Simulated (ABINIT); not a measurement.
Crystal: TlBr.

```
Tl Br
1.0
     3.98000    0.00000    0.00000
     0.00000    3.98000    0.00000
     0.00000    0.00000    3.98000
Tl Br
1 1
Direct
  0.00000 0.00000 0.00000
  0.50000 0.50000 0.50000
```

Base run:

| Quantity | Value |
| --- | --- |
| Program | ABINIT 10.8.3 (patched build) |
| Functional | SOGGA |
| Potentials or basis | JTH PAW PBE v2.0 |
| Cutoff | 599 eV |
| k mesh | 7 × 7 × 7 |
| Occupations | fermi-dirac, width 0.05 eV |
| Spin | spin-orbit coupling, no magnetisation |

Its results: pressure -1.8 GPa.

Task: The run is repeated on the same cell with these changes: functional from SOGGA to revPBE. What comes out?

Result: Pressure 2.5 GPa.

revPBE binds less tightly than SOGGA, so the same cell stands under more pressure.

Caveats: the PAW data sets were made with another functional, which shifts forces and pressure a little.

Wall times with 2 atoms in the input: revPBE band structure with spin-orbit coupling, 3.9 min; SOGGA band structure with spin-orbit coupling, 4.6 min. They ran on one thread of Intel Xeon at 2.7 GHz. This isn't a like-for-like benchmark. The hosts were shared with other jobs.
